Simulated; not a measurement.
A plane-wave DFT run (scalar-relativistic PAW potentials unless the input names others): input and command.

```yaml
crystal:
  lattice:
    - [0.0, 1.7908633283, 1.7908633283]
    - [1.7908633283, 0.0, 1.7908633283]
    - [1.7908633283, 1.7908633283, 0.0]
  atoms:
    - { symbol: B, position: [0.0, 0.0, 0.0] }
    - { symbol: "N", position: [0.75, 0.75, 0.75] }
basis:
  ecutwfc: 420
kpoints:
  mp_grid: { grid: [12, 12, 12] }
hamiltonian:
  xc: scan0x
scf:
  occupations: { method: fixed }
  max_iter: 50
output:
  forces: true
  eigenvalues: true
  stress: true
```

```bash
dft run input.yaml --threads 1 --pin off --max-ram 3072MiB --backend cpu --events-out ev --progress --plain --runs-dir out
```

What will the program do with this input?

The program refuses it, because of an unknown functional (hamiltonian.xc: "pbesol" → "scan0x"). With the sound run's settings it is accepted.

Abridged log:
```
Error: YAML parse error: error: line 14 column 7: hamiltonian.xc: unknown variant `scan0x`, expected one of `lda`, `lda-pw`, `pw92`, `pbe`, `pbesol`, `rpbe`, `revpbe`, `blyp`, `pbe0`, `revpbe0`, `b3lyp`, `b3lyp5`, `hse06`, `wpbeh`, `hiss`, `lc_wpbe`, `cam_b3lyp`, `hf`, `r2scan`, `r2scanh`, `r2scan0`, `r2scan50`
  --> <input>:14:7
   |
12 |   mp_grid: { grid: [12, 12, 12] }
13 | hamiltonian:
14 |   xc: scan0x
   |       ^ hamiltonian.xc: unknown variant `scan0x`, expected one of `lda`, `lda-pw`, `pw92`, `pbe`, `pbesol`, `rpbe`, `revpbe`, `blyp`, `pbe0`, `revpbe0`, `b3lyp`, `b3lyp5`, `hse06`, `wpbeh`, `hiss`, `lc_wpbe`, `cam_b3lyp`, `hf`, `r2scan`, `r2scanh`, `r2scan0`, `r2scan50`
15 | scf:
16 |   occupations: { method: fixed }
   |
```